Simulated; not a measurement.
**CdTe, one cell by several methods**

```xyz
4
Lattice="4.4943 0.0000 0.0000 -2.2471 3.8922 0.0000 0.0000 0.0000 7.6024" Properties=species:S:1:pos:R:3 pbc="T T T"
Cd    0.0000    2.5948    0.0028
Cd    2.2471    1.2974    3.8040
Te    0.0000    2.5948    2.8481
Te    2.2471    1.2974    6.6494
```

Atom numbers follow the list: Cd1, Cd2, Te3, Te4.

The cell is the one relaxed in the Materials Project (mp-12779), not relaxed further here; entries there can be hypothetical. The listed cell was then made from it by scaling, straining or moving an atom.

Spin–orbit coupling is left out, though it moves levels of the heavy atoms by tenths of an eV or more.

Levels of theory: DFT, PBE, PAW with the program's default frozen-core files, scalar-relativistic; DFT, PBE, all-electron PAW with datasets made for the crystal, scalar-relativistic; DFT, PBE, all-electron LAPW, scalar-relativistic.

For PAW: a Γ-centred 8×8×4 k mesh, Fermi–Dirac smearing of 0.01 eV, cutoff 420 eV, no spin polarisation. The crystal-made all-electron datasets (AE datasets) take a cutoff of 240 eV at this cell. LAPW targets a basis error of 0.5 meV/atom. The runs share mesh, smearing and spin set-up. Plane-wave (PAW) pressures include the program's estimate of the Pulay term.

Stress and pressure are positive in compression.

The change that made this cell: equal xx and yy strain of -3 %.

Spin–orbit coupling is left out, which moves gradients at and beside heavy atoms by some per cent and at worst by a factor of two.

```csv
quantity,PAW,AE datasets,LAPW
pressure (GPa),3.80,3.82,3.82
stress xx (GPa),4.66,4.68,4.68
stress zz (GPa),2.09,2.11,2.11
"force on Cd1, z (eV/Å)",0.245,0.246,0.246
"force on Te3, z (eV/Å)",-0.245,-0.246,-0.246
band gap (eV),0.839,0.838,0.838
field gradient Vzz at Cd1 (10²¹ V/m²),2.08,2.12,–
field gradient Vzz at Te3 (10²¹ V/m²),2.52,2.50,–
```

PAW's pressure differs from the LAPW value by about 0.01 GPa or less.

Run times: 3 timed runs behind this (inputs of 4 atoms) took 18 s to 2.4 min of wall time each, on one thread of Arm Neoverse V1. Launch command: `dft run input.yaml --threads 1 --pin off --max-ram 4096MiB --backend cpu --events-out ev --progress --plain --runs-dir out`. The hosts were shared, and the program was a development build.
